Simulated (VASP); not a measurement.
HfBrN:

```xyz
6
Lattice="4.1236 0.0000 0.0000 0.0000 3.5671 0.0000 0.0000 0.0000 8.6590" Properties=species:S:1:pos:R:3 pbc="T T T"
Br    1.0309    0.8918    2.9380
Br    3.0927    2.6753    5.7210
N     1.0309    0.8918    8.3040
N     3.0927    2.6753    0.3550
Hf    1.0309    2.6753    0.8659
Hf    3.0927    0.8918    7.7931
```

Base run:

```yaml
Program: VASP 6.6.1
Functional: PBE
Potentials_or_basis: VASP PAW PBE potentials, release 64 (Br, N, Hf_pv)
Cutoff: 520 eV
k_mesh: 5 × 5 × 2
Occupations: fermi-dirac, width 0.1 eV
Spin: no spin polarisation
```

Its results: band gap on the k mesh 2.10 eV, direct; pressure 0.3 GPa; largest force 0.455 eV/Å.

Q: The run is repeated on the same cell with these changes: dispersion from none to D3(BJ). What comes out?

A: Band gap on the k mesh 2.10 eV, direct; pressure -1.7 GPa; largest force 0.452 eV/Å.

Dispersion adds attraction, which lowers the pressure at fixed volume and, as a term added to the energy, leaves the levels alone.

Caveats: spin-orbit coupling is left out, which moves the levels of the heavy elements; an odd mesh through Γ misses points on the zone boundary, where band edges often lie.

Wall time of the runs with 6 atoms in the input: PBE+D3(BJ) single point, 95 s; PBE single point, 2 min. They ran on one MPI rank of Intel Xeon Platinum 8488C (Sapphire Rapids). Launch command: `mpirun -np 1 vasp_std > vasp.out`. The times give a sense of scale, and aren't a controlled comparison. The hosts were shared with other jobs, which can slow a run.
